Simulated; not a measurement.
# Polymorphs of ZnH₂O₂

Level of theory: DFT PBE+D3(BJ), scalar-relativistic, plane waves, PAW. Settings: cutoff 420 eV, Γ-centred meshes spaced at most about 0.3 Å⁻¹ (2π included), Gaussian smearing. No spin polarisation.

The zero of energy is the elements' standard structures at the same level (H₂, O₂ as molecules); no fitted shifts are applied.

Temperature and zero-point effects are left out. The comparison covers the computed candidates alone. Kohn–Sham gaps at this level usually fall short of measured ones. With hydrogen, zero-point motion can shift formation energies by some tens of meV/atom.

Invented guesses and database cells were relaxed alike, and ends that match in structure were merged. ΔE counts from the first row. Coordination counts O atoms around H and Zn (those within 1.25 times the shortest such distance or 1.15 times the sum of covalent radii). The ends were matched against large subsets of the Crystallography Open Database and the Materials Project, so a missing match doesn't prove that a structure is unreported.

```
#                                   reached from  type and space group  atoms  Å³/atom  coordination  ΔE (meV/atom)  gap on mesh (eV)                    in databases                                                checks
1                       a Materials Project cell   P2_12_12_1 (No. 19)     20     10.5     Zn 4, H 1              0              3.04  Materials Project, matches COD                                                     -
2                       a Materials Project cell       P-3m1 (No. 164)      5      8.2     Zn 6, H 1             53              2.48               Materials Project                                                     -
3  sheets of the ZnH2O2 type stacked, one a cell        R-3m (No. 166)      5      8.5     Zn 6, H 1             66              2.36                        no match  no imaginary mode at Γ (other wave vectors untested)
```

The lowest: Space group P2_12_12_1 (No. 19), orthorhombic, a = 4.820 Å, b = 5.071 Å, c = 8.584 Å. Zn is surrounded by 4 O at 1.96–1.99 Å; around H on its first site lies 1 O at 1.00 Å; H on its second site is surrounded by 1 O at 1.00 Å; O on its first site is surrounded by 1 H at 1.00 Å, 1 H at 1.69 Å and 2 Zn at 1.96–1.99 Å; O on its second site has 1 H at 1.00 Å, 1 H at 1.70 Å and 2 Zn at 1.98–1.99 Å. Its energy over the elements is −1.209 eV/atom. It is a structure that the Crystallography Open Database (COD) lists.

```
Zn H O
1.0
     4.81961    0.00000    0.00000
     0.00000    5.07138    0.00000
     0.00000    0.00000    8.58369
Zn H O
4 8 8
Direct
  0.07300 0.64412 0.12346
  0.92700 0.14412 0.37654
  0.57300 0.85588 0.87654
  0.42700 0.35588 0.62346
  0.25596 0.17482 0.15495
  0.74404 0.67482 0.34505
  0.75596 0.32518 0.84505
  0.24404 0.82518 0.65495
  0.03642 0.63764 0.84170
  0.96358 0.13764 0.65830
  0.53642 0.86236 0.15830
  0.46358 0.36236 0.34170
  0.18412 0.31555 0.22596
  0.81588 0.81555 0.27404
  0.68412 0.18445 0.77404
  0.31588 0.68445 0.72596
  0.88475 0.61071 0.92003
  0.11525 0.11071 0.57997
  0.38475 0.88929 0.07997
  0.61525 0.38929 0.42003
```

The second: Space group P-3m1 (No. 164), trigonal, a = 3.219 Å, c = 4.547 Å. Around Zn lie 6 O at 2.13 Å; around H lies 1 O at 0.97 Å; around O lie 1 H at 0.97 Å and 3 Zn at 2.13 Å. Counting O atoms around H and Zn, the first has Zn 4, H 1 and the second has Zn 6, H 1. Shaken at random and relaxed again, row 3 came back. Cells without such a test can be saddle points. Some candidate types were left out of the draw beforehand, so a known form may be missing.
